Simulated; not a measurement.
Here is a calculation.

Contents of input.yaml:

```yaml
crystal:
  lattice:
    - [3.3572416771, 0.0, 0.0]
    - [-1.6786208385, 2.907456579, 0.0]
    - [0.0, 0.0, 11.93195637]
  atoms:
    - { symbol: Nb, position: [0.3333333333, 0.6666666667, 0.09466616] }
    - { symbol: Nb, position: [0.6666666667, 0.3333333333, 0.59466616] }
    - { symbol: Nb, position: [0.6666666667, 0.3333333333, 0.90533384] }
    - { symbol: Nb, position: [0.3333333333, 0.6666666667, 0.40533384] }
    - { symbol: As, position: [0.3333333333, 0.6666666667, 0.75] }
    - { symbol: As, position: [0.6666666667, 0.3333333333, 0.25] }
    - { symbol: C, position: [0.0, 0.0, 0.0] }
    - { symbol: C, position: [0.0, 0.0, 0.5] }
hamiltonian:
  xc: pbesol
  pseudopotentials: { kind: paw, source: dft }
kpoints:
  mp_grid: { grid: [9, 9, 3] }
  band_path:
    path:
      - [[0.0, 0.0, 0.0], [0.5, 0.0, 0.0], [0.3333333333, 0.3333333333, 0.0], [0.0, 0.0, 0.0], [0.0, 0.0, 0.5], [0.5, 0.0, 0.5], [0.3333333333, 0.3333333333, 0.5], [0.0, 0.0, 0.5]]
      - [[0.5, 0.0, 0.5], [0.5, 0.0, 0.0]]
      - [[0.3333333333, 0.3333333333, 0.0], [0.3333333333, 0.3333333333, 0.5]]
    npoints: 10
scf:
  occupations: { method: fermi_dirac, width: 0.05 }
  n_extra_bands: 20
output:
  forces: true
  stress: true
  eigenvalues: true
  fatbands: true
```

Potentials or basis: built-in PAW earlier set.

The run is started by

```sh
$ dft run input.yaml --threads 4 --pin off --max-ram 11264MiB --backend cpu --events-out ev --progress --plain --runs-dir out
```

(1) Estimate the pressure.

(2) What does it give for the largest force?

(3) What does it give for the band gap on the k mesh?

## Answers

(1) -7.9 GPa.

(2) 0.356 eV/Å.

(3) none (metal or under the smearing width).

Caveat: the PAW data sets come from PBE, with cores solved anew for the run's functional, which leaves a small shift of forces and pressure.

The PBEsol band structure behind this (8 atoms in its input) took 36 s on 4 threads of Arm Neoverse V2, with a peak memory of 1.3 GiB. The host was shared, and the program was a development build.
